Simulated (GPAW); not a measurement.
# Fe2Ge (P6/mmm) in GPAW: equation of state with r2SCAN

Aim: the equation of state of Fe2Ge with r2SCAN.

Everything below comes from runs of GPAW 26.7.0. Logs are shortened: lines on timing, memory, paths and dates and some standing lists are left out, and cuts for length are marked. The log counts tension as positive stress, the text compression.

### Step 1. Starting point

Symmetry: P6/mmm, No. 191, hexagonal system. Conventional cell: a = 4.164 Å, b = 4.164 Å, c = 2.626 Å, α = 90.00°, β = 90.00°, γ = 120.00°. Ge (site symmetry 6/mmm) is surrounded by 2 Ge at 2.63 Å and 12 Fe at 2.74 Å. Around Fe (site symmetry -6m2) lie 5 Fe at 2.40 to 2.63 Å and 6 Ge at 2.74 Å.

The cell comes from a database or a generator and needn't be the stable form of this composition.

### Step 2. Equation of state, r2SCAN, collinear spin, ferromagnetic start

Contents of run.py:

```python
from ase import Atoms
from ase.eos import EquationOfState
from ase.io import Trajectory
from ase.units import GPa
from ase.parallel import parprint
from gpaw import GPAW, PW

atoms = Atoms(['Ge', 'Fe', 'Fe'],
              cell=[[4.1636340796, 0.0, 0.0],
                    [-2.0818170398, 3.605812885, 0.0],
                    [0.0, 0.0, 2.626466]],
              scaled_positions=[[0.0, 0.0, 0.0],
                                [0.3333333333, 0.6666666667, 0.5],
                                [0.6666666667, 0.3333333333, 0.5]],
              pbc=True)
atoms.set_initial_magnetic_moments([0.0, 3.0, 3.0])

traj = Trajectory('eos.traj', 'w')
volumes, energies = [], []
for x in [0.94, 0.96, 0.98, 1.0, 1.02, 1.04, 1.06]:
    a = atoms.copy()
    a.set_cell(atoms.cell * x**(1 / 3), scale_atoms=True)
    calc = GPAW(mode=PW(600),
                xc='MGGA_X_R2SCAN+MGGA_C_R2SCAN',
                kpts={'size': (6, 6, 8), 'gamma': True},
                occupations={'name': 'fermi-dirac', 'width': 0.05},
                nbands=23,
                convergence={'density': 1e-05, 'energy': 1e-05},
                maxiter=150,
                txt=f'eos-{x:.2f}.txt')
    a.calc = calc
    energies.append(a.get_potential_energy(force_consistent=True))
    volumes.append(a.get_volume())
    p = -a.get_stress()[:3].mean() / GPa
    calc.write(f'eos-{x:.2f}.gpw')
    traj.write(a)
    parprint(f'{x:.2f} {volumes[-1]:10.4f} A^3 {energies[-1]:14.6f} eV {p:9.3f} GPa', flush=True)

v0, e0, B = EquationOfState(volumes, energies, eos='birchmurnaghan').fit()
parprint(f'V0 = {v0:.4f} A^3, E0 = {e0:.6f} eV, B0 = {B / GPa:.2f} GPa')
```

Potentials or basis: GPAW PAW data sets (gpaw-data 1.2.1), pw.

On the command line:

```bash
$ OMP_NUM_THREADS=1 mpirun -n 4 gpaw python run.py
```

Output:

```text
__  _  _
 | _ |_)|_||  |
 |__||  | ||/\| - 26.7.0

Input parameters:
  mode=PW(ecut=600.0),
  convergence={'density': 1e-05, 'energy': 1e-05},
  kpts=MonkhorstPack(size=(6, 6, 8), gamma=True),
  maxiter=150,
  nbands=23,
  occupations=Occupations(name='fermi-dirac', width=0.05),
  xc=XC(name='MGGA_X_R2SCAN+MGGA_C_R2SCAN')

Diagonalizing LCAO Hamiltonian
Converting LCAO to pw mode

         Fe  Fe

       Ge

Atoms  # Å, Bohr magnetons
|   | symbol |         x |        y |        z |    initial magnetic moments |
|---|--------|-----------|----------|----------|-----------------------------|
| 0 |     Ge |  0.000000 | 0.000000 | 0.000000 | ( 0.0000,  0.0000,  0.0000) |
| 1 |     Fe | -0.000000 | 2.354803 | 1.286425 | ( 0.0000,  0.0000,  3.0000) |
| 2 |     Fe |  2.039319 | 1.177401 | 1.286425 | ( 0.0000,  0.0000,  3.0000) |

Unit cell  # Å
| periodic |         x |        y |        z |  lengths |     angles |
|----------|-----------|----------|----------|----------|------------|
|      yes |  4.078638 | 0.000000 | 0.000000 | 4.078638 |  90.000000 |
|      yes | -2.039319 | 3.532204 | 0.000000 | 4.078638 |  90.000000 |
|      yes |  0.000000 | 0.000000 | 2.572850 | 2.572850 | 120.000000 |

Number of symmetries: 24
Symmetry operations  # r_c * U_cc + t_c -> r_c
|    | kind |            matrix            |
|----|------|------------------------------|
|  0 |  σ   |  1, 1, 0,  0,-1, 0,  0, 0, 1 |
|  1 |  C2  |  1, 1, 0,  0,-1, 0,  0, 0,-1 |
|  2 |  C6  |  1, 1, 0, -1, 0, 0,  0, 0, 1 |
|  3 |  S6  |  1, 1, 0, -1, 0, 0,  0, 0,-1 |
|  4 |  E   |  1, 0, 0,  0, 1, 0,  0, 0, 1 |
|  5 |  σ   |  1, 0, 0,  0, 1, 0,  0, 0,-1 |
|  6 |  σ   |  1, 0, 0, -1,-1, 0,  0, 0, 1 |
|  7 |  C2  |  1, 0, 0, -1,-1, 0,  0, 0,-1 |
|  8 |  σ   |  0, 1, 0,  1, 0, 0,  0, 0, 1 |
|  9 |  C2  |  0, 1, 0,  1, 0, 0,  0, 0,-1 |
| 10 |  C3  |  0, 1, 0, -1,-1, 0,  0, 0, 1 |
| 11 |  S3  |  0, 1, 0, -1,-1, 0,  0, 0,-1 |
| 12 |  C6  |  0,-1, 0,  1, 1, 0,  0, 0, 1 |
| 13 |  S6  |  0,-1, 0,  1, 1, 0,  0, 0,-1 |
| 14 |  σ   |  0,-1, 0, -1, 0, 0,  0, 0, 1 |
| 15 |  C2  |  0,-1, 0, -1, 0, 0,  0, 0,-1 |
| 16 |  σ   | -1, 0, 0,  1, 1, 0,  0, 0, 1 |
| 17 |  C2  | -1, 0, 0,  1, 1, 0,  0, 0,-1 |
| 18 |  C2  | -1, 0, 0,  0,-1, 0,  0, 0, 1 |
| 19 |  i   | -1, 0, 0,  0,-1, 0,  0, 0,-1 |
| 20 |  C3  | -1,-1, 0,  1, 0, 0,  0, 0, 1 |
| 21 |  S3  | -1,-1, 0,  1, 0, 0,  0, 0,-1 |
| 22 |  σ   | -1,-1, 0,  0, 1, 0,  0, 0, 1 |
| 23 |  C2  | -1,-1, 0,  0, 1, 0,  0, 0,-1 |

BZ-sampling:
  Number of BZ points: 288
  Number of IBZ points: 35

  Monkhorst-Pack size: [6, 6, 8]
  Monkhorst-Pack shift: [0.08333333333333333, 0.08333333333333333, 0.0625]

K-points  # in reciprocal-cell coordinates
|     |                                coordinates |     weight |
|-----|--------------------------------------------|------------|
|   0 | (  0.00000000,   0.00000000,   0.00000000) | 0.00347222 |
|   1 | (  0.00000000,   0.00000000,   0.12500000) | 0.00694444 |
|   2 | (  0.00000000,   0.00000000,   0.25000000) | 0.00694444 |
|   3 | (  0.00000000,   0.00000000,   0.37500000) | 0.00694444 |
|   4 | (  0.00000000,   0.00000000,   0.50000000) | 0.00347222 |
|   5 | (  0.16666667,   0.00000000,   0.00000000) | 0.02083333 |
|   6 | (  0.16666667,   0.00000000,   0.12500000) | 0.04166667 |
|   7 | (  0.16666667,   0.00000000,   0.25000000) | 0.04166667 |
|   8 | (  0.16666667,   0.00000000,   0.37500000) | 0.04166667 |
|   9 | (  0.16666667,   0.00000000,   0.50000000) | 0.02083333 |
| ... |                                            |            |
|  34 | (  0.50000000,   0.50000000,   0.50000000) | 0.01041667 |

Plane wave coefficients: 1270
Cutoff: 600.0 eV

Spin-components: 2 (collinear spins)
Bands:           23
Projectors:      17
Spin-degeneracy: 1
Datatype:        complex128

Parallelization:
  kpt:    4
  domain: 1
  band:   1

Density:
  Valence electrons: 20.0
  Components: 2
  Grid points: [24 24 15]
  Charge: 0.0  # |e|

Potential:
  Grid points: [24 24 15]

species:
  Ge:
    name:    Germanium
    Z:       32.0
    valence: 4
    core:    28
    charge:  0.0  # [|e|]
    compensation charges:
      type: gauss
      rc: 0.32  # [Å]
      lmax: 2
    cutoffs:
      filter: 1.77  # [Å]
      core: 3.42  # [Å]
    projectors
    | kind |    occ | energy [eV] | rcut [Å] |
    |------|--------|-------------|----------|
    |   4s |  2.000 |     -11.726 |    1.005 |
    |   4p |  2.000 |      -3.896 |    1.005 |
    |    s |        |      15.485 |    1.005 |
    |    p |        |      23.315 |    1.005 |
    |    d |        |       0.000 |    1.005 |

    Using partial waves for Ge as LCAO basis

  Fe:
    name:    Iron
    Z:       26.0
    valence: 8
    core:    18
    charge:  0.0  # [|e|]
    compensation charges:
      type: gauss
      rc: 0.33  # [Å]
      lmax: 2
    cutoffs:
      filter: 2.06  # [Å]
      core: 2.67  # [Å]
    projectors
    | kind |    occ | energy [eV] | rcut [Å] |
    |------|--------|-------------|----------|
    |   4s |  2.000 |      -5.291 |    1.164 |
    |   4p |  0.000 |      -1.326 |    1.058 |
    |   3d |  6.000 |      -7.505 |    1.058 |
    |    s |        |      21.920 |    1.164 |
    |    p |        |      25.885 |    1.058 |
    |    d |        |      19.706 |    1.058 |

    Using partial waves for Fe as LCAO basis

Reference energy: -126336.547052  # eV

eigensolver:
  PPCG
  Converge bands: occupied
  niter=2

density mixing:
  MSR1-Mixer
  Pratt-step length: 0.05
  Maximum mixing coefficient: 0.75
  Old densities: 10
  SVD Regularization: 0.005
  Good broyden scale: 1.0
  Trust region scale: 1.0
  Backstep threshold: 4.0
  History deletion threshold: 6.0
  Fourier metric: weight=20.0, sigma=0.015

occupation numbers:
  Fermi-Dirac:
    width: 0.0500  # eV

poisson solver:
  ecut: 4800.0  # eV

xc functional:
  name: MGGA_X_R2SCAN+MGGA_C_R2SCAN with 2 nearest neighbor stencil

convergence criteria:
- Maximum integral of absolute [dens]ity change: 1e-05 electrons / valence electron
- Maximum [total energy] change in last 3 cyles: 1e-05 eV / valence electron
- Maximum integral of absolute [eigenst]ate change: 4e-08 eV^2 / valence electron
maximum number of iterations: 150

SCF iterations
|iter     | |      energy | eigst |  dens |  magmom |
|---------|-|-------------|-------|-------|---------|
|iter:   1| |  -39.182524 | +0.30 |       |  +6.0116|
|iter:   2| |  -39.989264 | -1.03 | -1.00 |  +5.9758|
|iter:   3| |  -41.345501 | -0.91 | -1.00 |  +4.7335|
|iter:   4| |  -40.412542 | -1.25 | -0.84 |  +5.3850|
|iter:   5| |  -40.524040 | -2.14 | -1.47 |  +5.2771|
|iter:   6| |  -40.549188 | -2.83 | -1.76 |  +5.4029|
|iter:   7| |  -40.549786 | -4.01 | -2.25 |  +5.4403|
|iter:   8| |  -40.550824 | -3.47 | -2.42 |  +5.4547|
|iter:   9| |  -40.550895 | -5.20 | -3.08 |  +5.4500|
|iter:  10| |  -40.550896c| -6.13 | -3.68 |  +5.4523|
|iter:  11| |  -40.550894c| -7.16 | -4.12 |  +5.4519|
|iter:  12| |  -40.550894c| -7.61c| -4.65 |  +5.4517|
|iter:  13| |  -40.550894c| -8.24c| -5.29c|  +5.4517|

Converged in 13 steps
Energy contributions relative to reference atoms: (reference = -126336.547052)

Energy contributions:
  Kinetic:          58.686238
  Coulomb:         -47.198690
  Zero:             -0.013403
  External:          0.000000
  Xc:              -52.018760
  Entropy:          -0.012557
  Spinorbit:         0.000000
  ----------------------------
  Free energy:     -40.557172
  Extrapolated:    -40.550894

dipole moment: (-6.623955, -11.473026, -8.356927)  # |e|*Ang

Total magnetic moment: (0.000000, 0.000000, 5.451711)

Local magnetic moments
|        x |        y |        z |
|----------|----------|----------|
| 0.000000 | 0.000000 | 0.041445 |  # Ge   0
| 0.000000 | 0.000000 | 2.675846 |  # Fe   1
| 0.000000 | 0.000000 | 2.675846 |  # Fe   2

Fermi level: 11.365
Eigenvalues  # (at kpt = [0.000, 0.000, 0.000])
| band index |      eig [eV] | occ [0-1] |      eig [eV] | occ [0-1] |
|------------|---------------|-----------|---------------|-----------|
|          0 |        -2.541 |     1.000 |        -2.591 |     1.000 |
|          1 |         5.691 |     1.000 |         6.839 |     1.000 |
|          2 |         5.692 |     1.000 |         6.848 |     1.000 |
|          3 |         6.438 |     1.000 |         8.181 |     1.000 |
|          4 |         7.562 |     1.000 |         9.663 |     1.000 |
|          5 |         7.658 |     1.000 |         9.767 |     1.000 |
[... 9 lines left out ...]
|         15 |        14.131 |     0.000 |        15.589 |     0.000 |
|         16 |        19.024 |     0.000 |        20.348 |     0.000 |
|        ... |               |           |               |           |
|         22 |        33.657 |     0.000 |        34.063 |     0.000 |

No gap
No difference between direct/indirect transitions

Stress tensor  # eV/Ang^3
|         x |         y |         z |
|-----------|-----------|-----------|
| -0.090705 |  0.000000 |  0.000000 |
|  0.000000 | -0.090705 |  0.000000 |
|  0.000000 |  0.000000 | -0.060006 |

# Writing to eos-0.94.gpw (mode='')
```

Run time: 3.1 min. Hardware: 4 MPI ranks of Arm Neoverse V2, shared host; peak memory 0.56 GiB.

Results:

```yaml
Equilibrium_volume: "13.42 Å³/atom (rough: see the caveat)"
Bulk_modulus_at_fixed_shape_and_positions: 133 GPa (rough)
```

Energy against volume, from the lowest point:
```
volume (Å³/atom)  energy (meV/atom)
          12.355              40.04
          12.618              21.82
          12.881               9.64
          13.144               2.54
          13.407               0.00
          13.670               1.79
          13.933               7.71
```

Caveat: the cell was scaled at fixed shape and fractional positions, which overstates the stiffness of a crystal with free parameters, most of all of layers and chains; the PAW data sets were made with another functional, which shifts forces and pressure a little.
